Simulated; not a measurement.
# Does relaxation matter for the field gradients of K₃NaSe₂O₈?

Start: a COD entry, atoms as given.

Space group P-3m1 (No. 164); a = 5.9060, c = 7.5520 Å, γ = 120.00°.

| site | Wyckoff | site symmetry | x | y | z |
| --- | --- | --- | --- | --- | --- |
| K1 | 2d | 3m. | 0.3333 | 0.6667 | 0.8240 |
| K3 | 1b | -3m. | 0.0000 | 0.0000 | 0.5000 |
| Na | 1a | -3m. | 0.0000 | 0.0000 | 0.0000 |
| Se | 2d | 3m. | 0.3333 | 0.6667 | 0.2724 |
| O7 | 2d | 3m. | 0.3333 | 0.6667 | 0.4852 |
| O9 | 6i | .m. | 0.1842 | 0.3685 | 0.1965 |

One atom of each set is listed.

Method: Kohn–Sham DFT, PBE, plane waves and PAW, scalar-relativistic, 420 eV cutoff, Γ-centred 5×5×3 k-points, Fermi–Dirac smearing 0.02 eV.

The largest force at the start is 1.8 eV/Å. Relaxing the ions at fixed cell moves them by 0.084 Å at most (atom 1, K) and 0.053 Å rms.

| site | moved (Å) | first shell before | first shell after | V_zz before (10²¹ V/m²) | η before |
| --- | --- | --- | --- | --- | --- |
| K1 | 0.084 | 10 O at 2.56–3.20 Å | 10 O at 2.56–3.15 Å | -0.029 | 0.00 |
| K3 | 0.000 | 12 O at 2.97–3.41 Å | 12 O at 2.94–3.41 Å | -1.27 | 0.00 |
| Na | 0.000 | 6 O at 2.40 Å | 6 O at 2.38 Å | -0.091 | 0.00 |
| Se | 0.042 | 4 O at 1.61–1.63 Å | 4 O at 1.64–1.67 Å | -2.46 | 0.00 |
| O7 | 0.080 | 1 Se at 1.61 Å | 1 Se at 1.64 Å | 16.02 | 0.00 |
| O9 | 0.038 | 1 Se at 1.63 Å | 1 Se at 1.67 Å | 15.30 | 0.01 |

Task: What are V_zz and η after the relaxation?

Result: 

| site | V_zz after | η after | change of V_zz |
| --- | --- | --- | --- |
| K1 | 0.008 | 0.00 | +0.04 |
| K3 | -1.52 | 0.00 | -0.25 |
| Na | -0.17 | 0.00 | -0.08 |
| Se | -2.50 | 0.00 | -0.04 |
| O7 | 17.56 | 0.00 | +1.54 |
| O9 | 16.70 | 0.00 | +1.40 |

The largest change of V_zz is on O7, from 16.02 to 17.56. In per cent, |V_zz| changes by +19 on K, +2 on Se, +9 to +10 on O (all sites that start above 0.5).

Of two timed runs behind this (inputs of 14 atoms), the shorter took 17 s of wall time and the longer 50 s, on one thread of Arm Neoverse V2. Launch command: `dft run input.yaml --threads 1 --pin off --max-ram 2560MiB --backend cpu --events-out ev --progress --plain --runs-dir out`. The hosts were shared, so the times are rough. The program was a development build.
